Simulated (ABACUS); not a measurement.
# MnSe (F-43m) in ABACUS: notebook

Runs on MnSe. Level: SCAN. Tasks: single point, relaxation of cell and atoms.

Everything below comes from runs of ABACUS 3.10.1. Logs are shortened: lines on timing, memory, paths and dates and some standing lists are left out, and cuts for length are marked.

**1. The structure**

Symmetry: F-43m, No. 216, cubic system. Conventional cell: a = 5.820 Å, b = 5.820 Å, c = 5.820 Å, α = 90.00°, β = 90.00°, γ = 90.00°. Around Se (site symmetry -43m) lie 4 Mn at 2.52 Å. Mn (site symmetry -43m) is surrounded by 4 Se at 2.52 Å.

**2. Single point, SCAN, collinear spin, ferromagnetic start**

INPUT reads:

```
INPUT_PARAMETERS
suffix              MnSe
calculation         scf
basis_type          pw
pseudo_dir          ./
symmetry            1
dft_functional      scan
ecutwfc             112
pseudo_rcut         10
nspin               2
nbands              23
ks_solver           dav
smearing_method     fd
smearing_sigma      0.00367493
scf_thr             1e-08
scf_nmax            100
mixing_type         broyden
mixing_beta         0.4
cal_force           1
cal_stress          1
mixing_tau          1
out_chg             1
kpar                4
```

STRU reads:

```
ATOMIC_SPECIES
Se 78.9710 Se_ONCV_PBE-1.2.upf
Mn 54.9380 Mn_ONCV_PBE-1.2.upf

LATTICE_CONSTANT
1.8897261246

LATTICE_VECTORS
0.0000000000 2.9100000000 2.9100000000
2.9100000000 0.0000000000 2.9100000000
2.9100000000 2.9100000000 0.0000000000

ATOMIC_POSITIONS
Direct

Se
0.0
1
0.7500000000 0.7500000000 0.7500000000 1 1 1 mag 0

Mn
0.0
1
0.0000000000 0.0000000000 0.0000000000 1 1 1 mag 4
```

KPT reads:

```
K_POINTS
0
Gamma
5 5 5 0 0 0
```

Potentials or basis: SG15 ONCV 1.2 PBE, plane waves.

The run is started by

```console
$ OMP_NUM_THREADS=1 mpirun -np 4 abacus > log
```

running log:

```text
ABACUS v3.10.1

               Atomic-orbital Based Ab-initio Computation at UStc

 ------------------------------------------------------------------------------------

 READING GENERAL INFORMATION
                           global_out_dir = OUT.MnSe/
                           global_in_card = INPUT
                               pseudo_dir = ./
                              orbital_dir =
                                    DSIZE = 4
                                    GSIZE = 1

 READING UNITCELL INFORMATION
                                    ntype = 2
                  lattice constant (Bohr) = 1.88973
              lattice constant (Angstrom) = 1

 READING ATOM TYPE 1
                               atom label = Se
                      L=0, number of zeta = 1
                      L=1, number of zeta = 1
                      L=2, number of zeta = 1
             number of atom for this type = 1
               magnetization of element 1 = 0

 READING ATOM TYPE 2
                               atom label = Mn
                      L=0, number of zeta = 1
                      L=1, number of zeta = 1
                      L=2, number of zeta = 1
             number of atom for this type = 1
               magnetization of element 2 = 4

                        TOTAL ATOM NUMBER = 2
DIRECT COORDINATES
    atom                   x                   y                   z     mag                  vx                  vy                  vz
taud_Se1            0.7500000000        0.7500000000        0.7500000000  0.0000        0.0000000000        0.0000000000        0.0000000000
taud_Mn1            0.0000000000        0.0000000000        0.0000000000  4.0000        0.0000000000        0.0000000000        0.0000000000

                          Volume (Bohr^3) = 332.587
                             Volume (A^3) = 49.2843

 Lattice vectors: (Cartesian coordinate: in unit of a_0)
                   +0               +2.91               +2.91
                +2.91                  +0               +2.91
                +2.91               +2.91                  +0
 Reciprocal vectors: (Cartesian coordinate: in unit of 2 pi/a_0)
            -0.171821           +0.171821           +0.171821
            +0.171821           -0.171821           +0.171821
            +0.171821           +0.171821           -0.171821
 The esolver type has been set to : ksdft_pw

                PAO radial cut off (Bohr) = 10

 Read in pseudopotential file is Se_ONCV_PBE-1.2.upf
                     pseudopotential type = NC
          exchange-correlation functional = PBE
                 nonlocal core correction = 0
                        valence electrons = 6
                                     lmax = 2
                           number of zeta = 0
                     number of projectors = 6
                           L of projector = 0
                           L of projector = 0
                           L of projector = 1
                           L of projector = 1
                           L of projector = 2
                           L of projector = 2
 XC functional updated to : scan
          exchange-correlation functional = SCAN
                PAO radial cut off (Bohr) = 10

 Read in pseudopotential file is Mn_ONCV_PBE-1.2.upf
                     pseudopotential type = NC
          exchange-correlation functional = PBE
                 nonlocal core correction = 0
                        valence electrons = 15
                                     lmax = 2
                           number of zeta = 0
                     number of projectors = 6
                           L of projector = 0
                           L of projector = 0
                           L of projector = 1
                           L of projector = 1
                           L of projector = 2
                           L of projector = 2
 XC functional updated to : scan
          exchange-correlation functional = SCAN
     initial pseudo atomic orbital number = 0
 The readin total magnetization is 4

 SETUP THE ELECTRONS NUMBER
            electron number of element Se = 6
      total electron number of element Se = 6
            electron number of element Mn = 15
      total electron number of element Mn = 15
            AUTOSET number of electrons:  = 21
                           occupied bands = 11
                                   NBANDS = 23
                                   NLOCAL = 18

%%%%%%%%%%%%%%%%%%%%%%%%%%%%%%%%%%%%%%%%%%%%%%%%%%%%%%%%%%%%%%%%%%%%%%%%%%%%%%%%%%%%%%%%%%%%%%%%%%%%%%%%%%
 Warning: the number of valence electrons in pseudopotential > 7 for Mn: [Ar] 3d5 4s2
 Pseudopotentials with additional electrons can yield (more) accurate outcomes, but may be less efficient.
 If you're confident that your chosen pseudopotential is appropriate, you can safely ignore this warning.
%%%%%%%%%%%%%%%%%%%%%%%%%%%%%%%%%%%%%%%%%%%%%%%%%%%%%%%%%%%%%%%%%%%%%%%%%%%%%%%%%%%%%%%%%%%%%%%%%%%%%%%%%%

 SETUP THE PLANE WAVE BASIS
 energy cutoff for charge/potential (unit:Ry) = 448
            fft grid for charge/potential = [ 54, 54, 54 ]
                        fft grid division = [ 1, 1, 1 ]
[... 79 lines left out ...]
                                    ibrav = 2
                       right hand lattice = 1
(for k-lattice: )
                             BRAVAIS TYPE = 2
                     BRAVAIS LATTICE NAME = 02. Cubic I (body-centered)
                                    ibrav = 2
                       right hand lattice = 1
                        ROTATION MATRICES = 48
                               nkstot_ibz = 10
K-POINTS REDUCTION ACCORDING TO SYMMETRY
     IBZ    DIRECT_X    DIRECT_Y    DIRECT_Z  WEIGHT  ibz2bz
       1  0.00000000  0.00000000  0.00000000  0.0080       0
       2  0.20000000  0.20000000  0.20000000  0.0640       1
       3  0.40000000  0.40000000  0.40000000  0.0640       2
       4  0.20000000  0.20000000  0.00000000  0.0480       6
       5  0.40000000  0.40000000  0.20000000  0.1920       7
       6 -0.40000000  0.40000000  0.40000000  0.1920       8
       7  0.40000000  0.20000000  0.20000000  0.0960       9
       8  0.40000000  0.40000000  0.00000000  0.0480      12
       9 -0.20000000  0.40000000  0.40000000  0.0960      13
      10 -0.40000000  0.40000000  0.20000000  0.1920      38

                               nkstot now = 10
[... K-POINTS DIRECT COORDINATES: 10 rows ...]

           k-point number in this process = 3
       minimum distributed K point number = 2
[... stars of the k points ...]
                             nks(nspin=2) = 6
                          nkstot(nspin=2) = 20

[... K-POINTS CARTESIAN COORDINATES: 6 rows ...]

[... K-POINTS DIRECT COORDINATES: 6 rows ...]

 SETUP PLANE WAVES FOR WAVE FUNCTIONS
     energy cutoff for wavefunc (unit:Ry) = 112
              fft grid for wave functions = [ 54, 54, 54 ]
                    number of plane waves = 7391
                         number of sticks = 499

 PARALLEL PW FOR WAVE FUNCTIONS
     PROC   COLUMNS(POT)             PW
        1            499           7391
 --------------- sum -------------------
        1            499           7391

 SETUP NONLOCAL PSEUDOPOTENTIALS IN PLANE WAVE BASIS
 Se non-local projectors:
 projector 1 L=0
 projector 2 L=0
 projector 3 L=1
 projector 4 L=1
 projector 5 L=2
 projector 6 L=2
 Mn non-local projectors:
 projector 1 L=0
 projector 2 L=0
 projector 3 L=1
 projector 4 L=1
 projector 5 L=2
 projector 6 L=2
      TOTAL NUMBER OF NONLOCAL PROJECTORS = 36

 Init Non-Local PseudoPotential table :
 Init Non-Local-Pseudopotential done.

                                     npwx = 6640

 -------------------------------------------
 SELF-CONSISTENT
 -------------------------------------------
                                 init_chg = atomic

 PW ALGORITHM --------------- ION=   1  ELEC=   1--------------------------------

 Notice: Threshold on eigenvalues was too large.
 hsover_error=0.21 > DRHO=0.0648826
 Origin diag ethr = 0.01
 New diag ethr = 0.000308965
          total magnetism (Bohr mag/cell) = 4.76222
       absolute magnetism (Bohr mag/cell) = 4.76222
                        nelec for spin up = 12.8811
                      nelec for spin down = 8.11889

 Density error is 0.0638668472542
                          Error Threshold = 0.00030896493741
----------------------------------------------------------
     Energy           Rydberg                 eV
----------------------------------------------------------
 E_KohnSham     -218.0225664362      -2966.3491961161
 E_Harris       -217.0172145503      -2952.6706819723
 E_Fermi        0.4899472545         6.6660743810
----------------------------------------------------------
[... 167 lines left out ...]
 Density error is 1.34139846031e-09
                          Error Threshold = 5.13645702551e-11
----------------------------------------------------------
     Energy           Rydberg                 eV
----------------------------------------------------------
 E_KohnSham     -218.1238185837      -2967.7268022562
 E_KS(sigma->0) -218.1238184112      -2967.7267999091
 E_Harris       -218.1240422791      -2967.7298457881
 E_band         -28.4825807684       -387.5253921957
 E_one_elec     -147.2966428307      -2004.0736387682
 E_Hartree      77.4707252419        1054.0432914818
 E_xc           -26.3691542305       -358.7707489757
 E_Ewald        -121.9287464193      -1658.9257012999
 E_entropy(-TS) -0.0000003450        -0.0000046942
 E_descf        0.0000000000         0.0000000000
 E_exx          0.0000000000         0.0000000000
 E_Fermi        0.5600504784         7.6198776743
----------------------------------------------------------

 charge density convergence is achieved
 final etot is -2967.7268023 eV
 EFERMI = 7.6198776743 eV

 STATE ENERGY(eV) AND OCCUPATIONS    NSPIN == 2
SPIN UP :
 1/3 kpoint (Cartesian) = 0.0000 0.0000 0.0000 (6615 pws)
       1       -77.8972     0.00800000
       2       -46.5151     0.00800000
       3       -46.5151     0.00800000
       4       -46.5151     0.00800000
       5       -7.34223     0.00800000
       6        1.81436     0.00800000
[... 65 lines left out ...]
      22        22.7578        0.00000
      23        22.7578        0.00000

SPIN DOWN :
 1/3 kpoint (Cartesian) = 0.0000 0.0000 0.0000 (6615 pws)
       1       -73.6138     0.00800000
       2       -40.1094     0.00800000
       3       -40.1094     0.00800000
       4       -40.1094     0.00800000
       5       -7.11343     0.00800000
       6        4.34640     0.00800000
[... 65 lines left out ...]
      22        23.9974        0.00000
      23        23.9974        0.00000

------------------------------------------------------------------------------------------
 TOTAL-FORCE (eV/Angstrom)
------------------------------------------------------------------------------------------
                       Se1         0.0000000000         0.0000000000         0.0000000000
                       Mn1         0.0000000000         0.0000000000         0.0000000000
------------------------------------------------------------------------------------------

----------------------------------------------------------------
 TOTAL-STRESS (KBAR)
----------------------------------------------------------------
        37.7184879628        -0.0000000000        -0.0000000000
         0.0000000000        37.7184879628        -0.0000000000
         0.0000000000        -0.0000000000        37.7184879628
----------------------------------------------------------------
 TOTAL-PRESSURE: 37.718488 KBAR

 --------------------------------------------
 !FINAL_ETOT_IS -2967.7268022561906946 eV
 --------------------------------------------
```

Wall time 86 s (4 MPI ranks of Intel Xeon 6975P-C (Granite Rapids), shared host); peak memory 0.84 GiB.

What came out:

```yaml
Free_energy: -2967.7268 eV
Pressure: 3.8 GPa
Band_gap_on_the_k_mesh: 0.88 eV, direct
Net_moment: 5.00 μB per cell
Absolute_moment: 5.00 μB per cell
```

Levels at points of the mesh, in eV from the valence-band top:
Spin up:
```csv
k point,band 9,band 10,band 11,band 12,band 13,band 14,band 15,band 16,band 17,band 18
"(0.00, 0.00, 0.00)",-4.25,-4.25,0.00,0.00,0.00,0.88,5.78,5.78,5.78,10.92
```
Spin down:
| k point | band 5 | band 6 | band 7 | band 8 | band 9 | band 10 | band 11 | band 12 |
| --- | --- | --- | --- | --- | --- | --- | --- | --- |
| (0.00, 0.00, 0.00) | -14.30 | -2.84 | -2.84 | -2.84 | 2.11 | 2.11 | 2.16 | 4.38 |

Caveat: the potentials were made for another functional, which shifts forces and pressure; an odd mesh through Γ misses points on the zone boundary, where band edges often lie; a cell with one magnetic atom can't hold antiferromagnetic order, which such compounds often take.

(Part 1 of 2 ends here.)
